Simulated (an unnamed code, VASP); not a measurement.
One calculation of Fe3Ge, two programs

The input INCAR:

```
  ALGO = Fast
  EDIFF = 1E-6
  ENCUT = 520
  GGA = PS
  ISIF = 2
  ISMEAR = -1
  ISPIN = 2
  LASPH = T
  LCHARG = F
  LMAXMIX = 4
  LORBIT = 11
  LREAL = F
  LWAVE = F
  MAGMOM = 0 3 3 3
  NBANDS = 31
  NELM = 150
  PREC = Accurate
  SIGMA = 0.05
```

KPOINTS

```
k-points
0
Gamma
  7 7 7
```

POSCAR

```
Fe3Ge
1.0
    3.6847429518      0.0000000000      0.0000000000
    0.0000000000      3.6847429518      0.0000000000
    0.0000000000      0.0000000000      3.6847429518
Ge Fe
1 3
Direct
    0.0000000000      0.0000000000      0.0000000000
    0.5000000000      0.0000000000      0.5000000000
    0.5000000000      0.5000000000      0.0000000000
    0.0000000000      0.5000000000      0.5000000000
```

File input.yaml:

```yaml
crystal:
  lattice:
    - [3.6847429518, 0.0, 0.0]
    - [0.0, 3.6847429518, 0.0]
    - [0.0, 0.0, 3.6847429518]
  atoms:
    - { symbol: Ge, position: [0.0, 0.0, 0.0] }
    - { symbol: Fe, position: [0.5, 0.0, 0.5], spin: 3.0 }
    - { symbol: Fe, position: [0.5, 0.5, 0.0], spin: 3.0 }
    - { symbol: Fe, position: [0.0, 0.5, 0.5], spin: 3.0 }
kpoints:
  mp_grid: { grid: [7, 7, 7] }
scf:
  occupations: { method: fermi_dirac, width: 0.05 }
hamiltonian:
  xc: pbesol
  pseudopotentials: { kind: all_electron, lapw: { basis_error: 0.001 } }
magnetization:
  spin_polarized: true
output:
  forces: true
  stress: true
  eigenvalues: true
```

Change from the starting cell: volume scaled by 1.02.

Alike in both runs: task single point; functional PBEsol; k mesh 7 × 7 × 7; occupations fermi-dirac, width 0.05 eV; collinear spin.

```csv
,VASP,unnamed code
version,VASP 6.6.1,unnamed code
potentials or method,"VASP PAW PBE potentials, release 64 (Ge_d, Fe)","all-electron LAPW, scalar-relativistic"
plane-wave cutoff (eV),520,see its input
```

|  | VASP | unnamed code | unnamed code less VASP |
| --- | --- | --- | --- |
| gap on the k mesh at the Fermi level (eV) | none | none | - |
| pressure (GPa) | -13.9 | -14.2 | -0.22 |
| net moment per atom (μB) | 1.63 | 1.63 | -0.001 |
| size of the moment on the site where the two differ most (μB) | 2.22 | 2.26 | +0.035 |

Site moments also hang on the region over which each program counts them. A gap of «none» marks a metal or a gap that the smearing closes. The unnamed code ran all-electron here, so the differences hold the error of VASP's frozen core and of both bases.

Caveats: the PAW data sets were made with another functional, which shifts forces and pressure a little (VASP).

Time and hardware:

|  | VASP | unnamed code |
| --- | --- | --- |
| wall time | not given | 11 s |
| run on | 1 core | 4 threads |
| processor | Intel Xeon Platinum 8488C (Sapphire Rapids) | Arm Neoverse V2 |
| launch command | `mpirun -np 1 vasp_std > vasp.out` | `dft run input.yaml --threads 4 --pin off --max-ram 12288MiB --backend cpu --events-out ev --progress --plain --runs-dir out` |

Each time is that of a single run on a shared host, so it is rough. A run may also have computed things that aren't shown. The unnamed code was a development build.
